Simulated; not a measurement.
# MgTl: the cost of one run

Program: an electronic-structure code. Level of theory: DFT PBE, scalar-relativistic, plane waves, PAW. These are calculated values, not measurements.

2 further runs of the same task are left out: 1 that didn't finish, 1 set aside as unsound or not needed.

**1. The structure to begin with**

It takes space group Pm-3m (No. 221, cubic). Conventional cell: a = 3.694 Å, b = 3.694 Å, c = 3.694 Å, α = 90.00°, β = 90.00°, γ = 90.00°. Mg (site symmetry m-3m) is surrounded by 8 Tl at 3.20 Å. Around Tl (site symmetry m-3m) lie 8 Mg at 3.20 Å.

Coordinates:

```cif
data_structure
_symmetry_space_group_name_H-M 'P 1'
_symmetry_Int_Tables_number 1
_cell_length_a 3.6936
_cell_length_b 3.6936
_cell_length_c 3.6936
_cell_angle_alpha 90.000
_cell_angle_beta 90.000
_cell_angle_gamma 90.000
_cell_volume 50.39
loop_
_atom_site_label
_atom_site_type_symbol
_atom_site_fract_x
_atom_site_fract_y
_atom_site_fract_z
_atom_site_occupancy
Mg1 Mg 0.00000 0.00000 0.00000 1
Tl1 Tl 0.50000 0.50000 0.50000 1
```

This cell was relaxed beforehand with the same method: volume 25.20 Å³/atom, gap on the mesh none (metal).

**2. Bulk reference on the slab's mesh**

input.yaml

```yaml
crystal:
  lattice:
    - [3.6936144427, 0.0, 0.0]
    - [0.0, 5.223559639, 0.0]
    - [0.0, 2.6117798195, 2.6117798195]
  atoms:
    - { symbol: Mg, position: [0.0, 0.0, 0.0] }
    - { symbol: Tl, position: [0.5, 0.5, 0.0] }
basis:
  ecutwfc: 420
kpoints:
  mp_grid: { grid: [9, 7, 13] }
hamiltonian:
  xc: pbe
scf:
  occupations: { method: gaussian, width: 0.1 }
output:
  forces: true
  stress: true
  eigenvalues: true
```

Command:

```sh
dft run input.yaml --threads 2 --pin off --max-ram 5632MiB --backend cpu --events-out ev --progress --plain --runs-dir out
```

What time and memory should one allow on 2 threads of AMD EPYC 7R43 (Zen 3), shared host?

About 3.4 s, with a peak of 0.49 GiB.
